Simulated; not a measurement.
# AlTlF4: one candidate structure, part 2 of 4

Where does AlTlF4 go from the start given, structure reported for this formula (I4/mcm, No. 140)?

DFT PBE, scalar-relativistic, plane waves, PAW. The steps go on from the part before.

## 3. A loose first relaxation

Contents of input.yaml:

```yaml
crystal:
  lattice:
    - [-2.5709, 2.5709, 6.4035]
    - [2.5709, -2.5709, 6.4035]
    - [2.5709, 2.5709, -6.4035]
  atoms:
    - { symbol: Al, position: [0.0, 0.0, 0.0] }
    - { symbol: Al, position: [0.5, 0.5, 0.0] }
    - { symbol: Tl, position: [0.75, 0.25, 0.5] }
    - { symbol: Tl, position: [0.25, 0.75, 0.5] }
    - { symbol: F, position: [0.2237, 0.2763, 0.5] }
    - { symbol: F, position: [0.2763, 0.7763, 0.0526] }
    - { symbol: F, position: [0.7763, 0.7237, 0.5] }
    - { symbol: F, position: [0.7237, 0.2237, 0.9474] }
    - { symbol: F, position: [0.1371, 0.1371, 0.0] }
    - { symbol: F, position: [0.3629, 0.3629, 0.0] }
    - { symbol: F, position: [0.8629, 0.8629, 0.0] }
    - { symbol: F, position: [0.6371, 0.6371, 0.0] }
basis:
  ecutwfc: 420
kpoints:
  mp_grid: { grid: [6, 6, 6] }
hamiltonian:
  xc: pbe
scf:
  occupations: { method: gaussian, width: 0.1 }
  lower_state_search: "off"
output:
  forces: true
  stress: true
  eigenvalues: true
relax:
  adjacent_minimum: "off"
  f_tol: 0.04
  max_steps: 70
  cell: { stress_tol: 0.4 }
```

Run with:

```console
$ dft run input.yaml --threads 1 --pin off --max-ram 2560MiB --backend cpu --events-out ev --progress --plain --runs-dir out
```

What it wrote:

```text
Warning: RAYON_NUM_THREADS=1 ignored (pool sized by the plan → 1); use --threads N
basis.fft_grid_basis auto: the FFT boxes are laid along the combinations [[1, 0, 1], [0, 1, 1], [0, 0, 1]] of the cell's own vectors, 5.142, 5.142 and 7.364 Å long. The dense box has 36×36×50 points. Along the cell's own vectors, as sized, it would have 50×50×50, 1.93 times as many. Of the 16 symmetry operations that the crystal satisfies within crystal.symmetry.tolerance (time reversal apart; of a slab, those that keep its plane) the dense box along the cell's own vectors carries 16, and the one as laid loses 12 of those. basis.fft_grid_basis: typed keeps the cell's own vectors: state it where this run's energies or levels are differenced outside the engine with another run's, or held beside a run that keeps those vectors.
Engine: dft, aarch64-unknown-linux-gnu
Pseudopotentials: kind: paw
Pseudopotential: Al, paw, valence charge 3, recommended cutoff 420 eV (normal), Al.paw
Pseudopotential: Tl, paw, valence charge 13, recommended cutoff 420 eV (normal), Tl.paw
Pseudopotential: F, paw, valence charge 7, recommended cutoff 420 eV (normal), F.paw
Functional definition: PBE
  parameter kappa = 0.804
  parameter beta = 0.06672455060314922
  exchange = pbe_x(kappa = kappa, mu = beta*pi^2/3)
  correlation = pbe_c(beta = beta)
Crystal: 12 atoms, lattice volume = 169.296 Å³
Basis set: ecut = 420 eV, 3325 PW (Γ), FFT grids on a1+a3, a2+a3, a3, exchange–correlation on 72×72×100 points (8 copies of the dense FFT grid, shifted against one another)
Bands: 56, of which v1, the nominal top of the filled ones, is band 44 counted from 1 (43 counted from 0)
Symmetry: 16 space group operations
Space group: I4/mcm (ITA 140), of the structure as read, at distance tolerance 5.5e-5 Å
k-points: 30 of 216
Non-local potential: Al, projectors of the file, l = 0: 2, l = 1: 2, l = 2: 1
Non-local potential: Tl, projectors of the file, l = 0: 2, l = 1: 2, l = 2: 2, l = 3: 1
Non-local potential: F, projectors of the file, l = 0: 2, l = 1: 2, l = 2: 1
PAW form: soft (Blöchl's): semilocal exchange-correlation on the pseudo side does not see the compensation charge
PAW one-centre angular grid: Al, 110 points (default); XC on 64 Gauss nodes
PAW one-centre angular grid: Tl, 590 points (default); XC on 64 Gauss nodes
PAW one-centre angular grid: F, 110 points (default); XC on 64 Gauss nodes
Initial density: superposition of atomic densities (neutral atoms: chi_scale 0, normalization atom), corrected by the library's trained network
Initial wavefunctions: pseudopotential atomic-orbital guess
Functional: x = pbe(κ = 0.804, μ = 0.2195149727645171), c = pbe(β = 0.06672455060314922)
SCF iter   1: F=—  HF=-30443.638526 eV  |F-HF|=—  |Δ(HF+E_count)|=         —  Δρ=7.48e-4  dr2=4.04e-4  ethr=1.77e-3  ⟨swp⟩=6.6  Hψ=6734  notcnv=0  defer=43
preconditioner: auto → Resta (q_TF=auto, 2.446 Å⁻¹)  ε∞=3.5  [insulator: Δε(μ)=4.231 eV  Ē_g=17.035 eV  σ=0.100 eV  W_gap=1.00  n_scr=36 (ndim 8)  ℏωp=26.8 eV  f_vac=0.045  D(μ)=0.00/eV (n_scr^D=0)  ε∞_Penn≈3.5]
SCF iter   2: F=—  HF=-30443.640836 eV  |F-HF|=—  |Δ(HF+E_count)|=   2.31e-3  Δρ=4.08e-4  dr2=1.18e-4  ethr=4.59e-7  ⟨swp⟩=2.5  Hψ=3287  notcnv=0  defer=56
SCF iter   3: F=—  HF=-30443.641377 eV  |F-HF|=—  |Δ(HF+E_count)|=   5.41e-4  Δρ=1.92e-4  dr2=3.67e-5  ethr=1.35e-7  ⟨swp⟩=2.0  Hψ=2804  notcnv=0  defer=56
SCF iter   4: F=—  HF=-30443.641753 eV  |F-HF|=—  |Δ(HF+E_count)|=   3.76e-4  Δρ=4.07e-5  dr2=2.87e-6  ethr=4.17e-8  ⟨swp⟩=2.0  Hψ=2787  notcnv=0  defer=56
SCF iter   5: F=—  HF=-30443.641754 eV  |F-HF|=—  |Δ(HF+E_count)|=   1.14e-6  Δρ=1.72e-5  dr2=5.39e-7  ethr=3.27e-9  ⟨swp⟩=2.1  Hψ=2230  notcnv=0  defer=56
SCF iter   6: F=—  HF=-30443.641754 eV  |F-HF|=—  |Δ(HF+E_count)|=   2.73e-7  Δρ=1.53e-5  dr2=2.31e-7  ethr=6.12e-10  ⟨swp⟩=2.0  Hψ=2684  notcnv=0  defer=56
SCF iter   7: F=-30443.641754 eV  HF=-30443.641754 eV  |F-HF|=1.03e-9  |Δ(HF+E_count)|=   1.39e-8  Δρ=2.03e-6  dr2=5.91e-9  ethr=1.14e-10  ⟨swp⟩=11.8  Hψ=7574  notcnv=0
SCF 1 converged in 7 iterations: F = -30443.641754 eV  dr2 = 5.91e-9
relax step   1: F+E_penalty+E_count = -30443.64175391 eV  Δ(F+E_penalty+E_count) = +0.000e0 eV  max|allowed force component| = 6.667e-1 eV/Å  Δτ_max = 0.0000 Å  P = +4.226 GPa  Ω = 169.296 Å³  (7 SCF iters, dr2 threshold 1.00e-7 eV, accepted)
Crystal: 12 atoms, lattice volume = 174.515 Å³
Basis set: ecut = 420 eV, 3509 PW (Γ), FFT grids on a1+a3, a2+a3, a3, exchange–correlation on 72×72×100 points (8 copies of the dense FFT grid, shifted against one another)
Initial density: handed on by an earlier stage of this run
Initial wavefunctions: those handed on with the density
iter 1 solved again at ethr=1.69e-5 eV; its pass at ethr=3.10e-3 eV (dr2=1.49e-2 eV) is discarded
SCF iter   1: F=—  HF=-30443.693419 eV  |F-HF|=—  |Δ(HF+E_count)|=         —  Δρ=2.69e-3  dr2=1.50e-2  ethr=1.69e-5  ⟨swp⟩=1.8  Hψ=7764  notcnv=0
preconditioner: auto → Resta (q_TF=auto, 2.434 Å⁻¹)  ε∞=3.5  [insulator: Δε(μ)=4.241 eV  Ē_g=16.838 eV  σ=0.100 eV  W_gap=1.00  n_scr=36 (ndim 8)  ℏωp=26.4 eV  f_vac=0.060  D(μ)=0.00/eV (n_scr^D=0)  ε∞_Penn≈3.5]
SCF iter   2: F=—  HF=-30443.688978 eV  |F-HF|=—  |Δ(HF+E_count)|=   4.44e-3  Δρ=1.44e-3  dr2=5.68e-3  ethr=1.69e-5  ⟨swp⟩=1.2  Hψ=1685  notcnv=0
SCF iter   3: F=—  HF=-30443.686470 eV  |F-HF|=—  |Δ(HF+E_count)|=   2.51e-3  Δρ=3.34e-4  dr2=3.42e-4  ethr=6.46e-6  ⟨swp⟩=2.0  Hψ=2613  notcnv=0
SCF iter   4: F=—  HF=-30443.686648 eV  |F-HF|=—  |Δ(HF+E_count)|=   1.78e-4  Δρ=2.72e-4  dr2=8.70e-5  ethr=3.88e-7  ⟨swp⟩=2.3  Hψ=2778  notcnv=0
SCF iter   5: F=—  HF=-30443.686632 eV  |F-HF|=—  |Δ(HF+E_count)|=   1.59e-5  Δρ=9.33e-5  dr2=9.18e-6  ethr=9.89e-8  ⟨swp⟩=2.0  Hψ=2737  notcnv=0
SCF iter   6: F=-30443.686633 eV  HF=-30443.686633 eV  |F-HF|=2.00e-7  |Δ(HF+E_count)|=   1.08e-6  Δρ=1.59e-5  dr2=4.67e-7  ethr=1.36e-9  ⟨swp⟩=7.8  Hψ=7545  notcnv=0
SCF 2 converged in 6 iterations: F = -30443.686633 eV  dr2 = 4.67e-7
relax step   2: F+E_penalty+E_count = -30443.68663320 eV  Δ(F+E_penalty+E_count) = -4.488e-2 eV  max|allowed force component| = 5.188e-1 eV/Å  Δτ_max = 0.0189 Å  P = +1.794 GPa  Ω = 174.515 Å³  energy of the carried Pulay correction = -1.838e-2 eV  (6 SCF iters, dr2 threshold 1.20e-6 eV, accepted)
Crystal: 12 atoms, lattice volume = 175.664 Å³
Basis set: ecut = 420 eV, 3477 PW (Γ), FFT grids on a1+a3, a2+a3, a3, exchange–correlation on 72×72×100 points (8 copies of the dense FFT grid, shifted against one another)
iter 1 solved again at ethr=7.25e-6 eV; its pass at ethr=3.10e-3 eV (dr2=6.38e-3 eV) is discarded
SCF iter   1: F=—  HF=-30443.722405 eV  |F-HF|=—  |Δ(HF+E_count)|=         —  Δρ=3.84e-3  dr2=6.24e-3  ethr=7.25e-6  ⟨swp⟩=2.2  Hψ=7192  notcnv=0
preconditioner: auto → Resta (q_TF=auto, 2.431 Å⁻¹)  ε∞=3.5  [insulator: Δε(μ)=4.258 eV  Ē_g=16.716 eV  σ=0.100 eV  W_gap=1.00  n_scr=36 (ndim 8)  ℏωp=26.3 eV  f_vac=0.055  D(μ)=0.00/eV (n_scr^D=0)  ε∞_Penn≈3.5]
SCF iter   2: F=—  HF=-30443.721613 eV  |F-HF|=—  |Δ(HF+E_count)|=   7.92e-4  Δρ=1.82e-3  dr2=1.36e-3  ethr=7.10e-6  ⟨swp⟩=2.0  Hψ=2275  notcnv=0
SCF iter   3: F=—  HF=-30443.721620 eV  |F-HF|=—  |Δ(HF+E_count)|=   6.66e-6  Δρ=6.30e-4  dr2=3.13e-4  ethr=1.55e-6  ⟨swp⟩=2.0  Hψ=2146  notcnv=0
SCF iter   4: F=—  HF=-30443.721825 eV  |F-HF|=—  |Δ(HF+E_count)|=   2.05e-4  Δρ=1.07e-4  dr2=2.45e-5  ethr=3.56e-7  ⟨swp⟩=2.0  Hψ=2520  notcnv=0
SCF iter   5: F=—  HF=-30443.721825 eV  |F-HF|=—  |Δ(HF+E_count)|=   3.17e-7  Δρ=8.50e-5  dr2=8.86e-6  ethr=2.78e-8  ⟨swp⟩=2.0  Hψ=2992  notcnv=0
SCF iter   6: F=-30443.721824 eV  HF=-30443.721824 eV  |F-HF|=2.26e-7  |Δ(HF+E_count)|=   1.05e-6  Δρ=1.26e-5  dr2=2.35e-7  ethr=1.36e-9  ⟨swp⟩=5.3  Hψ=7512  notcnv=0
SCF 3 converged in 6 iterations: F = -30443.721824 eV  dr2 = 2.35e-7
relax step   3: F+E_penalty+E_count = -30443.72182423 eV  Δ(F+E_penalty+E_count) = -3.519e-2 eV  max|allowed force component| = 3.983e-2 eV/Å  Δτ_max = 0.0340 Å  P = +0.069 GPa  Ω = 175.664 Å³  energy of the carried Pulay correction = -2.235e-2 eV  (6 SCF iters, dr2 threshold 1.20e-6 eV, accepted)
Initial wavefunctions: pseudopotential atomic-orbital guess (no wavefunctions were taken with the density)
iter 1 solved again at ethr=1.54e-7 eV; its pass at ethr=3.10e-3 eV (dr2=1.35e-4 eV) is discarded
SCF iter   1: F=—  HF=-30443.750232 eV  |F-HF|=—  |Δ(HF+E_count)|=         —  Δρ=4.50e-4  dr2=5.06e-5  ethr=1.54e-7  ⟨swp⟩=3.0  Hψ=11056  notcnv=0
preconditioner: auto → Resta (q_TF=auto, 2.431 Å⁻¹)  ε∞=3.5  [insulator: Δε(μ)=4.266 eV  Ē_g=16.725 eV  σ=0.100 eV  W_gap=1.00  n_scr=36 (ndim 8)  ℏωp=26.3 eV  f_vac=0.053  D(μ)=0.00/eV (n_scr^D=0)  ε∞_Penn≈3.5]
SCF iter   2: F=—  HF=-30443.750796 eV  |F-HF|=—  |Δ(HF+E_count)|=   5.64e-4  Δρ=1.94e-4  dr2=1.19e-5  ethr=5.75e-8  ⟨swp⟩=2.0  Hψ=2960  notcnv=0
SCF iter   3: F=—  HF=-30443.750887 eV  |F-HF|=—  |Δ(HF+E_count)|=   9.04e-5  Δρ=7.85e-5  dr2=1.39e-6  ethr=1.36e-8  ⟨swp⟩=2.2  Hψ=2410  notcnv=0
SCF iter   4: F=—  HF=-30443.750903 eV  |F-HF|=—  |Δ(HF+E_count)|=   1.63e-5  Δρ=8.62e-6  dr2=7.04e-8  ethr=1.58e-9  ⟨swp⟩=2.0  Hψ=2872  notcnv=0
SCF iter   5: F=-30443.750903 eV  HF=-30443.750903 eV  |F-HF|=7.38e-9  |Δ(HF+E_count)|=   1.58e-8  Δρ=1.55e-6  dr2=4.34e-9  ethr=8.73e-12  ⟨swp⟩=5.6  Hψ=7030  notcnv=0
SCF 4 converged in 5 iterations: F = -30443.750903 eV  dr2 = 4.34e-9
relax step   4: F+E_penalty+E_count = -30443.75090308 eV  Δ(F+E_penalty+E_count) = -2.908e-2 eV  max|allowed force component| = 4.073e-2 eV/Å  Δτ_max = 0.0000 Å  P = +0.406 GPa  Ω = 175.664 Å³  stress off target by 5.57e-1 GPa  SCF on the basis re-selected at this cell (its energy is not comparable with the rows above)  (5 SCF iters)
basis re-selected at this cell: Δ(F+E_penalty+E_count) = -2.908e-2 eV, ΔP = +0.337 GPa vs the last step (what re-selecting the basis moved, of the pressure what is left beyond the Pulay correction that the steps carried, after the strain that the cell walked since its last selection, with what the two solves' SCF thresholds leave and, on support functions, any second-order correction that the steps lacked; it is no measure of the basis error at this ecutwfc). This SCF's stress stands 5.57e-1 GPa from its target on what of the cell is left free (relax.cell.stress_tol is 4.00e-1 GPa) and its largest allowed force component is 4.07e-2 eV/Å (relax.f_tol is 4.00e-2 eV/Å): not within both, so this SCF does not close the relaxation
Crystal: 12 atoms, lattice volume = 176.501 Å³
Basis set: ecut = 420 eV, 3493 PW (Γ), FFT grids on a1+a3, a2+a3, a3, exchange–correlation on 72×72×100 points (8 copies of the dense FFT grid, shifted against one another)
iter 1 solved again at ethr=5.12e-7 eV; its pass at ethr=3.10e-3 eV (dr2=4.51e-4 eV) is discarded
SCF iter   1: F=—  HF=-30443.749280 eV  |F-HF|=—  |Δ(HF+E_count)|=         —  Δρ=4.45e-4  dr2=3.32e-4  ethr=5.12e-7  ⟨swp⟩=2.5  Hψ=6834  notcnv=0
preconditioner: auto → Resta (q_TF=auto, 2.429 Å⁻¹)  ε∞=3.5  [insulator: Δε(μ)=4.266 eV  Ē_g=16.691 eV  σ=0.100 eV  W_gap=1.00  n_scr=36 (ndim 8)  ℏωp=26.2 eV  f_vac=0.055  D(μ)=0.00/eV (n_scr^D=0)  ε∞_Penn≈3.5]
SCF iter   2: F=—  HF=-30443.749431 eV  |F-HF|=—  |Δ(HF+E_count)|=   1.51e-4  Δρ=2.30e-4  dr2=1.21e-4  ethr=3.77e-7  ⟨swp⟩=2.0  Hψ=2598  notcnv=0
SCF iter   3: F=—  HF=-30443.749381 eV  |F-HF|=—  |Δ(HF+E_count)|=   4.99e-5  Δρ=4.76e-5  dr2=7.85e-6  ethr=1.37e-7  ⟨swp⟩=2.5  Hψ=2656  notcnv=0
SCF iter   4: F=—  HF=-30443.749379 eV  |F-HF|=—  |Δ(HF+E_count)|=   1.80e-6  Δρ=3.16e-5  dr2=1.15e-6  ethr=8.92e-9  ⟨swp⟩=2.2  Hψ=2949  notcnv=0
SCF iter   5: F=-30443.749379 eV  HF=-30443.749379 eV  |F-HF|=5.07e-8  |Δ(HF+E_count)|=   1.45e-7  Δρ=1.27e-5  dr2=1.78e-7  ethr=8.80e-10  ⟨swp⟩=6.6  Hψ=6938  notcnv=0
SCF 5 converged in 5 iterations: F = -30443.749379 eV  dr2 = 1.78e-7
relax step   5: F+E_penalty+E_count = -30443.74937870 eV  Δ(F+E_penalty+E_count) = +1.524e-3 eV  max|allowed force component| = 1.170e-2 eV/Å  Δτ_max = 0.0030 Å  P = +0.042 GPa  Ω = 176.501 Å³  energy of the carried Pulay correction = -2.934e-3 eV  (5 SCF iters, dr2 threshold 7.74e-7 eV, accepted)
iter 1 solved again at ethr=6.15e-8 eV; its pass at ethr=3.10e-3 eV (dr2=5.41e-5 eV) is discarded
SCF iter   1: F=—  HF=-30443.751847 eV  |F-HF|=—  |Δ(HF+E_count)|=         —  Δρ=5.12e-5  dr2=6.18e-7  ethr=6.15e-8  ⟨swp⟩=3.0  Hψ=11337  notcnv=0
preconditioner: auto → Resta (q_TF=auto, 2.429 Å⁻¹)  ε∞=3.5  [insulator: Δε(μ)=4.261 eV  Ē_g=16.690 eV  σ=0.100 eV  W_gap=1.00  n_scr=36 (ndim 8)  ℏωp=26.2 eV  f_vac=0.054  D(μ)=0.00/eV (n_scr^D=0)  ε∞_Penn≈3.5]
SCF iter   2: F=—  HF=-30443.752120 eV  |F-HF|=—  |Δ(HF+E_count)|=   2.73e-4  Δρ=2.47e-5  dr2=1.65e-7  ethr=7.02e-10  ⟨swp⟩=2.1  Hψ=3002  notcnv=0
SCF iter   3: F=—  HF=-30443.752126 eV  |F-HF|=—  |Δ(HF+E_count)|=   6.18e-6  Δρ=6.47e-6  dr2=1.91e-8  ethr=1.87e-10  ⟨swp⟩=2.6  Hψ=2558  notcnv=0
SCF iter   4: F=-30443.752127 eV  HF=-30443.752127 eV  |F-HF|=2.11e-9  |Δ(HF+E_count)|=   2.70e-7  Δρ=1.30e-6  dr2=2.57e-9  ethr=8.73e-12  ⟨swp⟩=8.1  Hψ=6346  notcnv=0
SCF 6 converged in 4 iterations: F = -30443.752127 eV  dr2 = 2.57e-9
relax step   6: F+E_penalty+E_count = -30443.75212668 eV  Δ(F+E_penalty+E_count) = -2.748e-3 eV  max|allowed force component| = 1.167e-2 eV/Å  Δτ_max = 0.0000 Å  P = +0.056 GPa  Ω = 176.501 Å³  stress off target by 1.03e-1 GPa  SCF on the basis re-selected at this cell (its energy is not comparable with the rows above)  (4 SCF iters)
basis re-selected at this cell: Δ(F+E_penalty+E_count) = -2.748e-3 eV, ΔP = +0.014 GPa vs the last step (what re-selecting the basis moved, of the pressure what is left beyond the Pulay correction that the steps carried, after the strain that the cell walked since its last selection, with what the two solves' SCF thresholds leave and, on support functions, any second-order correction that the steps lacked; it is no measure of the basis error at this ecutwfc). This SCF's stress stands 1.03e-1 GPa from its target on what of the cell is left free (relax.cell.stress_tol is 4.00e-1 GPa) and its largest allowed force component is 1.17e-2 eV/Å (relax.f_tol is 4.00e-2 eV/Å): within both
SCF converged after 4 iterations
Free energy (F): -30443.752127 eV
Harris-Foulkes:  -30443.752127 eV  (|F-HF|=2.11e-9)
Internal energy: -30443.752127 eV  (E = F + TS)
E sigma→0 (E₀):  -30443.752127 eV
Fermi energy:    5.316379 eV
--- Per-component energies (eV) ---
  E_band       = -369.376884
  E_kinetic    = 2373.555603
  E_local      = -6778.741941  (includes V_loc(G=0)·N_el)
  E_nonlocal   = 1240.801128
  E_hartree    = 2517.130814
  E_xc         = -1183.294837
  E_vxc        = -1164.600734  (∫ρ·V_xc dr)
  E_paw        = -22863.377808  (= ΣΔE_a)
  E_vpaw       = -1074.670456  (= ΣTr[D̂ρ^β])
  E_aug_tail   = 0.016908  (compensation charges beyond the density's cutoff)
  E_ewald      = -5749.841994
  E_smearing   = -0.000000  (= −TS)
  E_closure    = 0.000000  (closes the sum)
  Σ components = -30443.752127   (vs F -30443.752127, Δ=0.00e0)
--- Forces (eV/Å), atoms counted from 1 ---
  atom   1  Al     0.00000000     0.00000000     0.00000000
  atom   2  Al     0.00000000    -0.00000000     0.00000000
  atom   3  Tl    -0.00000000     0.00000000     0.00000000
  atom   4  Tl     0.00000000     0.00000000     0.00000000
  atom   5  F      0.01166587    -0.01166587     0.00000000
  atom   6  F      0.01166587     0.01166587    -0.00000000
  atom   7  F     -0.01166587     0.01166587     0.00000000
  atom   8  F     -0.01166587    -0.01166587     0.00000000
  atom   9  F     -0.00000000     0.00000000     0.00458252
  atom  10  F      0.00000000     0.00000000    -0.00458252
  atom  11  F      0.00000000    -0.00000000    -0.00458252
  atom  12  F      0.00000000     0.00000000     0.00458252
  max |Σ_I F_I| component: 3.90e-18 eV/Å
--- Stress (GPa, compression-positive) ---
        0.033330       0.000000       0.000000
        0.000000       0.033330       0.000000
        0.000000       0.000000       0.102773
  P = ⅓ Tr σ = 0.0565 GPa (0.565 kbar)
--- Band table (eV; the first three rows and the last of 30) ---
  k-point 0: bands = ["-19.1560", "-18.4648", "-18.4648", "-18.1086", "-17.5247", "-17.5188", "-17.4928", "-17.4288", "-5.4599", "-5.3296", "-5.3199", "-5.2850", "-5.2850", "-5.1819", "-5.1819", "-5.1573", "-5.1200", "-5.0477", "-3.7417", "-2.1105", "-2.1105", "-1.3088", "-0.8647", "-0.6760", "-0.3527", "-0.3527", "-0.2684", "0.0359", "1.0454", "1.0463", "1.1234", "1.1738", "1.1738", "1.3522", "1.3522", "1.4031", "1.4631", "1.4631", "1.5910", "1.5910", "1.8824", "1.9092", "1.9092", "2.2587", "8.6201", "8.6201", "8.6630", "10.1748", "11.1509", "12.9208", "12.9208", "14.9337", "15.0253", "15.0253", "15.4315", "15.7237"]
  k-point 1: bands = ["-19.0793", "-18.5220", "-18.4729", "-18.1607", "-17.5245", "-17.4871", "-17.4859", "-17.4375", "-5.4224", "-5.2980", "-5.2960", "-5.2773", "-5.2542", "-5.1992", "-5.1847", "-5.1761", "-5.1477", "-5.0972", "-3.5273", "-2.3034", "-2.0305", "-0.9504", "-0.6767", "-0.6264", "-0.5390", "-0.5270", "-0.3026", "0.0505", "0.4720", "0.6527", "0.9697", "1.0689", "1.1211", "1.2876", "1.2978", "1.4628", "1.4654", "1.4764", "1.6314", "1.7590", "1.8523", "1.9230", "2.1451", "2.7252", "8.3260", "8.9587", "9.4591", "10.1053", "10.6398", "11.9067", "13.0167", "14.3663", "14.9940", "15.4604", "16.0457", "16.5015"]
  k-point 2: bands = ["-18.8761", "-18.6241", "-18.4889", "-18.3184", "-17.5358", "-17.4758", "-17.4516", "-17.4207", "-5.3847", "-5.3034", "-5.2597", "-5.2521", "-5.2331", "-5.2021", "-5.1946", "-5.1912", "-5.1645", "-5.1330", "-2.9568", "-2.4721", "-1.8512", "-1.1668", "-0.8755", "-0.4995", "-0.4746", "-0.4633", "-0.2282", "-0.0461", "0.1234", "0.5157", "0.8146", "0.8766", "0.9208", "1.0502", "1.1934", "1.3710", "1.4416", "1.4654", "1.6845", "1.7121", "1.7737", "2.0417", "2.7444", "3.0786", "7.8365", "8.4552", "9.6567", "9.9778", "11.5824", "12.7704", "13.2135", "13.6144", "15.0950", "15.7309", "15.9791", "16.4061"]
  k-point 29: bands = ["-19.1499", "-18.4647", "-18.4647", "-18.1086", "-17.5973", "-17.5750", "-17.4443", "-17.3530", "-5.4604", "-5.3358", "-5.3346", "-5.2908", "-5.2908", "-5.1835", "-5.1835", "-5.1601", "-5.1200", "-5.0477", "-3.7667", "-2.0982", "-2.0982", "-1.2596", "-0.8763", "-0.3889", "-0.2683", "-0.1417", "-0.1417", "0.1520", "0.5298", "0.5829", "0.7916", "0.7916", "1.0613", "1.2541", "1.2541", "1.2543", "1.2543", "1.8007", "1.8007", "1.8850", "2.1824", "2.1824", "2.2273", "2.3100", "7.7208", "8.6120", "8.6120", "9.9139", "12.3734", "12.9117", "12.9117", "15.1353", "15.1353", "15.2207", "15.6994", "15.9662"]
--- Relaxed structure (4 steps of the walk, 4 accepted, 2 SCFs on fresh bases) ---
  F+E_penalty+E_count = -30443.75212668 eV   max|allowed force component| = 1.167e-2 eV/Å   (the final SCF, on the basis selected at the relaxed cell)
  cell:  # Å, volume = 176.5014 Å³
    - [-2.6075824107164136, 2.6075824107164136, 6.4895115485880925]
    - [2.6075824107164136, -2.6075824107164136, 6.4895115485880925]
    - [2.6075824107164136, 2.6075824107164136, -6.4895115485880925]
  atoms:
    - { symbol: Al, position: [-2.7798342460838706e-20, -4.493075261184687e-20, 1.757170271898071e-20] }
    - { symbol: Al, position: [0.49999999999999994, 0.49999999999999994, 1.757170271898116e-20] }
    - { symbol: Tl, position: [0.75, 0.24999999999999997, 0.5] }
    - { symbol: Tl, position: [0.24999999999999997, 0.75, 0.5] }
    - { symbol: F, position: [0.22306878184478288, 0.27693121815521715, 0.5] }
    - { symbol: F, position: [0.27693121815521704, 0.776931218155217, 0.053862436310434275] }
    - { symbol: F, position: [0.7769312181552172, 0.7230687818447828, 0.5] }
    - { symbol: F, position: [0.723068781844783, 0.22306878184478288, 0.9461375636895658] }
    - { symbol: F, position: [0.13811980912228294, 0.13811980912228294, 1.7571702718981864e-20] }
    - { symbol: F, position: [0.36188019087771706, 0.36188019087771706, 1.7571702718983916e-20] }
    - { symbol: F, position: [0.8618801908777168, 0.8618801908777168, 1.7571702718980365e-20] }
    - { symbol: F, position: [0.6381198091222829, 0.6381198091222829, 1.7571702718982662e-20] }
```

Wall time 1.7 min (1 thread of Arm Neoverse V2, shared host); peak memory 0.5 GiB.

Relaxation path:

```csv
step,energy from step 1 (eV/cell),largest force component (eV/Å),pressure (GPa),volume (Å³)
1,0.0000,0.6667,4.23,169.30
2,-0.0449,0.5188,1.79,174.52
3,-0.0801,0.0398,0.07,175.66
4,-0.1091,0.0407,0.41,175.66
5,-0.1076,0.0117,0.04,176.50
6,-0.1104,0.0117,0.06,176.50
```

Step 1 is the start. Steps 4, 6 each repeat the geometry before them on a plane-wave basis chosen anew, so the energy can jump there without any move.

Lengths and angles in the start's conventional setting:

|  | before | after | change |
| --- | --- | --- | --- |
| a (Å) | 5.142 | 5.215 | +1.4 % |
| b (Å) | 5.142 | 5.215 | +1.4 % |
| c (Å) | 12.807 | 12.979 | +1.3 % |
| volume (Å³/atom) | 14.11 | 14.71 | +4.3 % |
| shortest distance (Å) | 1.756 | 1.793 | +2.1 % |
| space group (0.01 Å) | I4/mcm | I4/mcm | same |

The run keeps the 16 symmetry operations of the start, so it could not have lowered the symmetry.

(Part 2 of 4 ends here.)
